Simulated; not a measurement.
A run of the program is set up as follows.

File input.yaml:

```yaml
crystal:
  lattice:
    - [4.214, 0.0, 0.0]
    - [-2.107, 3.6494310515, 0.0]
    - [0.0, 0.0, 7.32]
  atoms:
    - { symbol: Eu, position: [0.0, 0.0, 0.0], spin: 8.5 }
    - { symbol: Ge, position: [0.6666666667, 0.3333333333, 0.7316] }
    - { symbol: Ge, position: [0.3333333333, 0.6666666667, 0.2684] }
    - { symbol: Al, position: [0.6666666667, 0.3333333333, 0.3617] }
    - { symbol: Al, position: [0.3333333333, 0.6666666667, 0.6383] }
hamiltonian:
  xc: pbe
  pseudopotentials: { kind: paw }
magnetization:
  spin_polarized: true
kpoints:
  mp_grid: { grid: [7, 7, 4] }
scf:
  occupations: { method: fermi_dirac, width: 0.05 }
output:
  forces: true
  stress: true
  eigenvalues: true
  write_density: true
  write_potential: true
  elf: true
  volumetric_format: npy
```

Potentials or basis: built-in PAW.

Launch:

```sh
$ dft run input.yaml --threads 2 --pin off --max-ram 5120MiB --backend cpu --events-out ev --progress --plain --runs-dir out
```

Predict the net moment.

6.88 μB per cell.

Estimate the pressure.

0.0 GPa.

What does it give for the site moments?

Eu +6.73; Ge -0.03; Al -0.01 μB.

Predict the largest force.

0.341 eV/Å.

Stress tensor (GPa, compression positive):
```
 1.28  0.00  0.00
 0.00  1.28  0.00
 0.00  0.00 -2.54
```

Caveat: spin-orbit coupling is left out, which moves the levels of the heavy elements; without U or exact exchange the f levels are misplaced, which can close gaps and shift moments and volumes. The state reached can hang on the start; a lower one may exist.

The PBE single point behind this (5 atoms in its input) took 12 s of wall time on 2 threads of Arm Neoverse V2, with a peak memory of 0.54 GiB. The host was shared, and the program was a development build.
